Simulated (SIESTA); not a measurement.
The system is Sn2Ir.

```
Ir Sn
1.0
     0.00000    3.16900    3.16900
     3.16900    0.00000    3.16900
     3.16900    3.16900    0.00000
Ir Sn
1 2
Direct
  0.00000 0.00000 0.00000
  0.75000 0.75000 0.75000
  0.25000 0.25000 0.25000
```

```yaml
Program: SIESTA 5.4.2
Task: relaxation of cell and atoms
Functional: PBE
Potentials_or_basis: PseudoDojo 0.4 standard (PBE files)
Basis: DZP (energy shift 0.003 Ry; two zetas on semicore shells)
Grid_cutoff: 800 Ry
Energy_shift: 0.003 Ry
k_mesh: 5 × 5 × 5
Occupations: fermi-dirac, width 0.05 eV
Spin: no spin polarisation
```

At the start: pressure 8.3 GPa; volume 21.22 Å³/atom.

Where does the relaxation end?

Over 4 steps the energy falls by 36.8 meV/atom and the volume is 22.70 Å³/atom (+7.0 %); space group Fm-3m (No. 225, to 0.05 Å).

Step by step:
| step | energy change (eV) | largest force (eV/Å) | pressure (GPa) | volume (Å³) |
| --- | --- | --- | --- | --- |
| 1 | 0.0000 | 0.0000 | 8.35 | 63.65 |
| 2 | -0.0252 | 0.0000 | 7.24 | 64.17 |
| 3 | -0.1102 | 0.0001 | 0.33 | 67.89 |
| 4 | -0.1105 | 0.0000 | -0.04 | 68.11 |

Final structure:
```
CELL_PARAMETERS angstrom
0.00007 3.24145 3.24145
3.24145 0.00007 3.24145
3.24145 3.24145 0.00007
ATOMIC_POSITIONS crystal
Ir 0.00000 0.00000 0.00000
Sn 0.75000 0.75000 0.75000
Sn 0.25000 0.25000 0.25000
```

Caveat: short orbitals over semicore shells can move pressures by several GPa; the basis of atomic orbitals isn't converged, which shifts pressures, moduli and gaps.

The PBE cell relaxation behind this (3 atoms in its input) needed 3.2 min of wall time on one thread of Intel Xeon 6975P-C (Granite Rapids). Command: `siesta Sn2Ir.fdf > Sn2Ir.out 2>&1`. The host was shared, so the time is rough.
